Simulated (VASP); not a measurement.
BeSe:

```xyz
2
Lattice="0.0000 2.5350 2.5350 2.5350 0.0000 2.5350 2.5350 2.5350 0.0000" Properties=species:S:1:pos:R:3 pbc="T T T"
Se    3.8029    3.7601    3.8308
Be   -0.0194   -0.0015   -0.0139
```

The cell isn't the ideal one: atoms moved at random, drawn with an rms of 0.05 Å.

| Item | Value |
| --- | --- |
| Program | VASP 6.6.1 |
| Task | relaxation of cell and atoms |
| Functional | BLYP |
| Potentials or basis | VASP PAW PBE potentials, release 64 (Se, Be) |
| Cutoff | 600 eV |
| k mesh | 7 × 7 × 7 |
| Occupations | fermi-dirac, width 0.1 eV |
| Spin | spin-orbit coupling, no magnetisation |

At the start: pressure 8.9 GPa; volume 16.29 Å³/atom.

Where does the relaxation end?

Over 8 steps the energy falls by 51.5 meV/atom and the volume is 18.04 Å³/atom (+10.8 %); space group F-43m (No. 216, to 0.05 Å).

Step by step:
| step | energy change (eV) | largest force (eV/Å) | pressure (GPa) | volume (Å³) |
| --- | --- | --- | --- | --- |
| 1 | 0.0000 | 0.4773 | 8.87 | 32.58 |
| 2 | -0.0964 | 0.0768 | -1.66 | 37.02 |
| 3 | -0.1008 | 0.1304 | -0.12 | 36.16 |
| 4 | -0.1007 | 0.1254 | -0.26 | 36.24 |
| 5 | -0.1024 | 0.0591 | -0.18 | 36.19 |
| 6 | -0.1030 | 0.0113 | -0.09 | 36.15 |
| 7 | -0.1030 | 0.0087 | -0.10 | 36.15 |
| 8 | -0.1030 | 0.0020 | 0.03 | 36.08 |

Final structure:
```
Se Be
1.0
     0.00000    2.62296    2.62295
     2.62272    0.00036    2.62258
     2.62306    2.62292    0.00004
Se Be
1 1
Direct
  0.74894 0.75394 0.74236
  0.99899 0.00381 0.99239
```

Caveat: the PAW data sets were made with another functional, which shifts forces and pressure a little.

Timing: the BLYP cell relaxation with spin-orbit coupling behind this (2 atoms in its input) took 21 min on one MPI rank of AMD EPYC 9R45 (Zen 5). The command was `mpirun -np 1 vasp_ncl > vasp.out`. The host was shared with other jobs.
